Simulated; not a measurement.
**Ba₂HN: two-dimensional strain map**

All numbers below come from DFT LDA, scalar-relativistic, plane waves, PAW. Cutoff 420 eV, Γ-centred 9×9×9 k-points, Gaussian smearing of 0.05 eV. Spin–orbit coupling is left out, which matters for the heavy elements here. No spin polarisation. Energies are free energies at this smearing, counted from the undisturbed cell; pressure is positive in compression.

Reference structure (relaxed at this level):

```
Ba H N
1.0
     1.95263    1.12735    6.73422
    -1.95263    1.12735    6.73422
     0.00000   -2.25470    6.73422
Ba H N
2 1 1
Cartesian
  0.0000 0.0000 4.8534
  0.0000 0.0000 15.3492
  0.0000 0.0000 0.0000
  0.0000 0.0000 10.1013
```

The cell is strained by p along both x and y and by q along z, fractional coordinates fixed. Points are written (p, q).

Energy above the undisturbed cell in meV/atom (a dash: not computed):

```
 p \ q  -0.030  -0.015  0.000  0.015  0.030
-0.030    32.9    22.2   15.2   11.7   11.8
-0.015    15.4     7.9    3.7    2.9      –
 0.000       –       –    0.0      –      –
```

Pressure in GPa:

| p \ q | -0.030 | -0.015 | 0.000 | 0.015 | 0.030 |
| --- | --- | --- | --- | --- | --- |
| -0.030 | 5.8 | 4.6 | 3.5 | 2.4 | 1.3 |
| -0.015 | 3.7 | 2.7 | 1.6 | 0.7 | – |
| 0.000 | – | – | 0.0 | – | – |

Gap on the k-mesh in eV:

```
 p \ q  -0.030  -0.015  0.000  0.015  0.030
-0.030    0.63    0.69   0.73   0.77   0.80
-0.015    0.71    0.78   0.81   0.85      –
 0.000       –       –   0.89      –      –
```

Run times: 10 of the runs behind this (LDA single point; inputs of 4 atoms) took 8.4 to 9 s of wall time each (median 8.6 s), on one thread (processor not recorded). The program was a development build.
